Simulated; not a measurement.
**One atom moved along a line in MoN₂**

Level of theory: DFT PBEsol, scalar-relativistic, plane waves, PAW. The runs took a 420 eV cutoff, a Γ-centred 14×14×14 mesh and Gaussian smearing (0.15 eV). No spin polarisation. Energies are free energies at this smearing, counted from the undisturbed cell; pressure is positive in compression.

Zero of the scan (relaxed at this level; it needn't be the usual structure):

```
Mo N
1.0
     5.35614   -1.75188    0.67969
     5.35614    1.75188    0.67969
    -1.09036    0.00000    3.55445
Mo N
2 4
Direct
  0.37354 0.37354 0.68719
  0.62646 0.62646 0.31281
  0.19586 0.19586 0.28915
  0.80414 0.80414 0.71085
  0.44017 0.44017 0.22315
  0.55983 0.55983 0.77685
```

Atom 1 (Mo) is moved by x along the Cartesian unit vector (0.000, 0.000, 1.000); the cell and all other atoms stay fixed. The cell is metallic on the mesh throughout.

```tsv
x (Å)	ΔE (meV/cell)	force along x on the moved atoms (eV/Å)	pressure (GPa)
-0.2000	330.6	3.38	2.5
-0.0667	34.4	1.06	0.2
0.0000	0.0	0.01	0.0
0.1333	?	?	1.7
```

Give the withheld values.

ΔE (meV/cell) at x (Å) = 0.1333: 119.9; force along x on the moved atoms (eV/Å) at x (Å) = 0.1333: -1.84.

Cost: 4 runs of about 3.5 core-minutes in all, on AMD EPYC 9R45 (Zen 5) (shared hosts).